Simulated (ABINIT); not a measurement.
CaHg:

```
Hg Ca
1.0
     3.75465    0.00000    0.00000
     0.00000    3.75465    0.00000
     0.00000    0.00000    3.75465
Hg Ca
1 1
Direct
  0.50000 0.50000 0.50000
  0.00000 0.00000 0.00000
```

The cell comes from a database or a generator and needn't be the stable form of this composition.

```yaml
Program: ABINIT 10.8.3 (patched build)
Task: single point
Functional: PBE
Potentials_or_basis: JTH PAW PBE v2.0
Cutoff: 517 eV
k_mesh: 7 × 7 × 7
Occupations: fermi-dirac, width 0.05 eV
Spin: no spin polarisation
```

On this cell: pressure 1.2 GPa; largest force zero by symmetry; band gap on the k mesh none (metal or under the smearing width).

The same run follows on a disturbed copy (atoms moved at random, drawn with an rms of 0.05 Å):

```
Hg Ca
1.0
     3.75465    0.00000    0.00000
     0.00000    3.75465    0.00000
     0.00000    0.00000    3.75465
Hg Ca
1 1
Direct
  0.50087 0.49552 0.49594
  0.00099 0.99811 0.99912
```

Question: What changes?

Answer: The energy (extrapolated to zero smearing) moves by +0.1 meV/atom; pressure 1.2 GPa; largest force 0.032 eV/Å; band gap on the k mesh none (metal or under the smearing width).

Forces on the atoms (eV/Å):
```
Hg   0.000  0.020  0.025
Ca   0.000 -0.020 -0.025
```

Time and hardware: of two timed runs behind this (PBE single point; inputs of 2 atoms), the shorter took 21 s of wall time and the longer 2.6 min, on one thread of Arm Neoverse V1. Launch command: `abinit run.abi > log 2>&1`. The hosts were shared, so the times are rough.
